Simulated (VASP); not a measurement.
Set up this calculation in VASP 6.6.1, as the native input.

```
Task                   : relaxation of cell and atoms
Functional             : PBEsol
Potentials or basis    : VASP PAW PBE potentials, release 64 (Si, O)
Cutoff                 : 600 eV
k mesh                 : 6 × 6 × 5
Occupations            : gaussian, width 0.03 eV
Spin                   : no spin polarisation
Further INCAR settings : ALGO = Normal; EDIFF = 1e-07; IBRION = 2; EDIFFG = -0.005; NSW = 90; ISIF = 3
```

The structure of SiO2 (Quartz) lies in POSCAR:

```
SiO2                                    
1.0
    4.9492615052     -0.0000000000      0.0000000000
   -2.4746307526      4.2861861934     -0.0000000000
    0.0000000000     -0.0000000000      5.4445955821
  Si              O             
     3     6
Direct
     0.5302024312017228    1.0000000000000000    0.3333333332999970
     0.0000000000000000    0.5302024312017228    0.6666666667000030
     0.4697975687982771    0.4697975687982771    0.0000000000000000
     0.1450747731754260    0.4128081045071008    0.8815117623193933
     0.5871918954928995    0.7322666686683252    0.2148450956193902
     0.2677333313316746    0.8549252268245739    0.5481784290193963
     0.4128081045071006    0.1450747731754262    0.1184882376806068
     0.7322666686683251    0.5871918954928992    0.7851549043806096
     0.8549252268245742    0.2677333313316748    0.4518215709806038
```

These files were run (other wordings do the same):

INCAR

```
PREC = Accurate
ENCUT = 600
EDIFF = 1E-7
ISMEAR = 0
SIGMA = 0.03
LREAL = F
LASPH = T
NELM = 80
ALGO = Normal
ISIF = 3
LWAVE = F
LCHARG = F
GGA = PS
IBRION = 2
NSW = 90
EDIFFG = -0.005
KPAR = 8
```

KPOINTS

```
regular mesh
0
Gamma
  6 6 5
```

Potentials or basis: VASP PAW PBE potentials, release 64 (Si, O).

Launch:

```bash
$ cat potpaw_PBE.64/Si/POTCAR potpaw_PBE.64/O/POTCAR > POTCAR
$ mpirun -np 8 vasp_std > vasp.out
```

Results of the run:

```yaml
Energy_gained_by_relaxing: 0.0 meV/atom
Ionic_steps: 3
Pressure_after_relaxing: 0.0 GPa
Largest_force_after_relaxing: 0.005 eV/Å
Band_gap_on_the_k_mesh: 5.71 eV, indirect (least direct gap 6.02 eV)
```

Caveat: the PAW data sets were made with another functional, which shifts forces and pressure a little; an odd mesh through Γ misses points on the zone boundary, where band edges often lie.

Wall time 52 s on 8 MPI ranks on Intel(R) Xeon(R) Platinum 8488C (Sapphire Rapids) (shared host), peak memory 0.33 GiB a rank.
